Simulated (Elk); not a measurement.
**WC: equation of state with PBEsol**

Crystal: WC.

```xyz
2
Lattice="0.0000 2.1927 2.1927 2.1927 0.0000 2.1927 2.1927 2.1927 0.0000" Properties=species:S:1:pos:R:3 pbc="T T T"
W     0.0000    0.0000    0.0000
C     2.1927    2.1927    2.1927
```

Measurements of this composition are mostly on another form, of space group No. 187.

* Program: Elk 11.2.3 (patched build)
* Task: equation of state
* Functional: PBEsol
* Potentials or basis: APW+lo converged
* rgkmax: 10
* k mesh: 10 × 10 × 10
* Occupations: fermi-dirac, width 0.05 eV
* Spin: no spin polarisation
* Muffin-tin radii: W 2.36, C 1.51 bohr
* gmaxvr: 20
* lmaxapw: 10
* lmaxo: 8
* nrmtscf: 1.5
* nxlo: 2
* lorbcnd: yes
* nempty: 8
* epspot: 1e-06
* epsengy: 1e-05
* maxscl: 120
* tforce: yes

| Property | Result |
| --- | --- |
| Equilibrium volume | 10.25 Å³/atom |
| Bulk modulus | 389 GPa |
| Pressure derivative of the bulk modulus | 4.3 |

Energy against volume, from the lowest point:
```
volume (Å³/atom)  energy (meV/atom)
           9.910              14.28
          10.120               1.49
          10.331               0.00
          10.542               8.61
          10.753              26.31
          10.964              52.15
          11.175              85.29
```

All runs of the series together: 4.5 min on 4 threads of Intel(R) Xeon(R) Platinum 8259CL CPU @ 2.50GHz (Skylake/Cascade Lake), with other jobs on the host.

The run has no spin-orbit coupling, so splittings on W are missing.
